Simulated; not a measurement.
## Bi on a Ti site in BaTiO3

Computed with a plane-wave PAW code (scalar-relativistic, PAW set soft_2): PBE, collinear spin, 420 eV cutoff, k-mesh 2×2×2 shifted by half a step.

The relaxed host crystal (Kohn–Sham gap 2.39 eV):

```
CELL_PARAMETERS angstrom
3.97251 0.00000 0.00000
0.00000 2.89044 2.91539
0.00000 -2.89044 2.91539
ATOMIC_POSITIONS crystal
Ba 0.00000 0.00828 0.00828
Ti 0.50000 0.52446 0.52446
O 0.50000 0.97317 0.48994
O 0.50000 0.48994 0.97317
O 0.00000 0.48406 0.48406
```

Supercell of 30 atoms, rows of the matrix [[1,-1,-1],[-1,-1,-1],[0,1,-2]] times the cell vectors; Bi on a Ti site at (0.500, 0.524, 0.524) in fractions of the cell above. Atoms are relaxed at the host's cell. The cell loses 1 of its 6 Ti, so this is a heavily doped crystal.

Problem. How does the lattice relax around the defect, and where do the electrons go?

Solution. Distances from the Bi atom (Å), by shell of the perfect crystal:

```
shell  perfect crystal    relaxed, charge 0
  2 O             1.85  2.18 (2.16 to 2.19)
  2 O             2.00                 2.12
  2 O             2.27                 2.25
```

| charge | moment of the cell (μB) | moment on Bi (μB) | gap of the cell on the mesh (eV) | carriers |
| --- | --- | --- | --- | --- |
| 0 | 0.00 | 0.00 | 0.00 | level in the gap, partly filled |

On this mesh the host's own supercell has a gap of 2.59 eV.

At charge 0 a level in the gap is left partly filled; a distortion or another spin state could split it and lower the energy.

Formation energy of the neutral defect: 7.75 eV, taking atoms from and to the elements' standard states (no corrections for gases), so it belongs to those chemical potentials alone.

Caveats: bands were filled unevenly over the k points at some point of the run; a moment set at the start was lost; the odd electron ends without a moment, so a state with one unpaired electron may lie lower; semilocal functionals make gaps too small, which shifts levels too; small supercell, so energies and levels can be off by tenths of an eV; the atoms kept the symmetry of the start, so a distorted state could lie lower.

Cost: 5 of the runs behind this took 3.9 to 98 s of wall time each (median 16 s), on 8 threads of Arm Neoverse V1. For example: PBE single point (30 atoms), 3.9 s; PBE cell relaxation (5 atoms), 16 s; PBE phonon run, 27 s; PBE relaxation (30 atoms), 98 s. Launch command: `dft run input.yaml --threads 8 --pin off --max-ram 16384MiB --backend cpu --events-out ev --progress --plain --runs-dir out`. The times give a sense of scale, and aren't a controlled comparison. The machines were shared, and the program was a development build.
